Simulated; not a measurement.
**Ge: the effect of target pressure**

Ge:

```xyz
2
Lattice="-2.5745 2.5745 1.3974 2.5745 -2.5745 1.3974 2.5745 2.5745 -1.3974" Properties=species:S:1:pos:R:3 pbc="T T T"
Ge    0.0000    0.0000    1.3974
Ge    2.5745    0.0000    0.6987
```

This isn't the form of Ge at room conditions, which is diamond.

Alike in all runs:

| Item | Value |
| --- | --- |
| Program | unnamed code |
| Task | relaxation of cell and atoms |
| Functional | PBEsol |
| Potentials or basis | built-in PAW |
| Cutoff | 420 eV (not typed: the program's choice for these potentials) |
| k mesh | 11 × 11 × 11 |
| Occupations | fermi-dirac, width 0.05 eV |
| Spin | no spin polarisation |

Each run relaxes the cell or the atoms first.

```tsv
target pressure	relaxed volume (Å³/atom)
0 GPa	18.38
2 GPa	17.94
5 GPa	17.37
10 GPa	16.61
20 GPa	?
30 GPa	14.66
```

Q: What does the run with target pressure 20 GPa give?

A: Relaxed volume 15.48 Å³/atom.

Worked out: In Murnaghan's law V^(-B') rises as a straight line in P. The other rows fit best with B' = 4.3, V0 = 18.38 Å³/atom and B0 = 78 GPa, which gives 15.47 Å³/atom at 20 GPa, against the run's 15.48.

Caveats: the plane-wave basis is chosen anew once the cell has moved, so the energies of steps on either side of that aren't comparable; the PAW data sets come from PBE, with cores solved anew for the run's functional, which leaves a small shift of forces and pressure; the volume moved by over 15 % (some runs).

Cost: 6 timed runs behind this (PBEsol cell relaxation; inputs of 2 atoms) took 8 to 12 s of wall time each (median 10 s), on 2 threads of Intel Xeon 6975P-C (Granite Rapids). Launch command: `dft run input.yaml --threads 2 --pin off --max-ram 5632MiB --backend cpu --events-out ev --progress --plain --runs-dir out`. The hosts were shared with other jobs. The program was a development build.
